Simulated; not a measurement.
The system is CaP2Rh2.

```
Rh Ca P
1.0
    -2.00778    2.00778    4.83372
     2.00778   -2.00778    4.83372
     2.00778    2.00778   -4.83372
Rh Ca P
2 1 2
Direct
  0.25000 0.75000 0.50000
  0.75000 0.25000 0.50000
  0.00000 0.00000 0.00000
  0.38447 0.38447 0.00000
  0.61553 0.61553 0.00000
```

The cell is a database's computed one.

| Quantity | Value |
| --- | --- |
| Program | unnamed code |
| Task | relaxation of cell and atoms |
| Functional | BLYP |
| Potentials or basis | built-in PAW |
| Cutoff | 420 eV (not typed: the program's choice for these potentials) |
| k mesh | 7 × 7 × 7 |
| Occupations | fermi-dirac, width 0.05 eV |
| Spin | no spin polarisation |

At the start: volume 15.59 Å³/atom.

Q: Where does the relaxation end?

A: It ends after 6 steps and the volume is 16.83 Å³/atom (+8.0 %); space group I4/mmm (No. 139, to 0.05 Å).

The path:
```tsv
step	energy change (eV)	largest force (eV/Å)	volume (Å³)
1	0.0000	0.3160	77.94
2	-0.1760	0.1483	83.64
3	-0.1794	0.1377	83.87
4	-0.1813	0.0284	84.13
5	-0.1816	0.0002	84.15
6	-0.1840	0.0003	84.15
```

Final structure:
```
Rh Ca P
1.0
    -2.06191    2.06191    4.94799
     2.06191   -2.06191    4.94799
     2.06191    2.06191   -4.94799
Rh Ca P
2 1 2
Direct
  0.25000 0.75000 0.50000
  0.75000 0.25000 0.50000
  0.00000 0.00000 0.00000
  0.38255 0.38255 0.00000
  0.61745 0.61745 0.00000
```

Caveat: the plane-wave basis is chosen anew once the cell has moved, so the energies of steps on either side of that aren't comparable; the PAW data sets come from PBE, with cores solved anew for the run's functional, which leaves a small shift of forces and pressure.

Cost: the BLYP cell relaxation behind this (5 atoms in its input) took 23 s of wall time on 2 threads of Arm Neoverse V2, with a peak memory of 0.44 GiB. Launch command: `dft run input.yaml --threads 2 --pin off --max-ram 5632MiB --backend cpu --events-out ev --progress --plain --runs-dir out`. The host was shared, and the program was a development build.
